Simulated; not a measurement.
MnPt3: convergence with k mesh

Input of the first run (k mesh 2 × 2 × 2); the others differ in this setting and in those tied to it:

File input.yaml:

```yaml
crystal:
  lattice:
    - [3.9, 0.0, 0.0]
    - [0.0, 3.9, 0.0]
    - [0.0, 0.0, 3.9]
  atoms:
    - { symbol: Pt, position: [0.5, 0.5, 0.0] }
    - { symbol: Pt, position: [0.5, 0.0, 0.5] }
    - { symbol: Pt, position: [0.0, 0.5, 0.5] }
    - { symbol: Mn, position: [0.0, 0.0, 0.0], spin: 4.0 }
hamiltonian:
  xc: r2scan
  pseudopotentials: { kind: paw, level: accurate }
magnetization:
  spin_polarized: true
kpoints:
  mp_grid: { grid: [2, 2, 2] }
scf:
  occupations: { method: methfessel_paxton, width: 0.05 }
output:
  forces: true
  stress: true
  eigenvalues: true
```

Potentials or basis: built-in PAW earlier set.

Launch:

```sh
$ dft run input.yaml --threads 2 --pin off --max-ram 5632MiB --backend cpu --events-out ev --progress --plain --runs-dir out
```

Hardware: 2 threads of AMD EPYC 9R45 96-Core Processor (Zen 5), with other jobs on the host.

| k mesh | energy less the tightest run, at zero smearing (meV/atom) | pressure (GPa) | absolute moment (μB) | SCF cycles | CPU time (s) | peak memory (GiB) |
| --- | --- | --- | --- | --- | --- | --- |
| 2 × 2 × 2 | 33.68 | -0.70 | 4.72 | 21 | 7.6 | 0.75 |
| 3 × 3 × 3 | -104.07 | 0.14 | 4.86 | 16 | 5.5 | 0.73 |
| 4 × 4 × 4 | -3.25 | 2.85 | 5.28 | 17 | 8.8 | 0.82 |
| 5 × 5 × 5 | 12.79 | 3.08 | 5.18 | 20 | 10 | 0.83 |
| 6 × 6 × 6 | 6.38 | 2.10 | 5.19 | 18 | 15 | 0.88 |
| 8 × 8 × 8 | -1.40 | 1.34 | 4.73 | 19 | 28 | 0.97 |
| 9 × 9 × 9 | -4.14 | 1.99 | 4.98 | 21 | 30 | 0.99 |
| 11 × 11 × 11 | 0.00 | 1.81 | 5.01 | 17 | 36 | 1.1 |

Not settled before the last step: the energy (to 1 meV/atom), the pressure (to 0.1 GPa), the absolute moment (to 0.02 μB). Meshes of other sizes hit other points, so gaps and Fermi surfaces needn't settle smoothly. The tightest run that finished is the yardstick and may itself not be fully converged.

Caveat, for the tightest run too: the magnetic or orbital state may not be the lowest; the PAW data sets come from PBE, with cores solved anew for the run's functional, which leaves a small shift of forces and pressure. Spin-orbit coupling is left out, which matters for the levels of Pt.
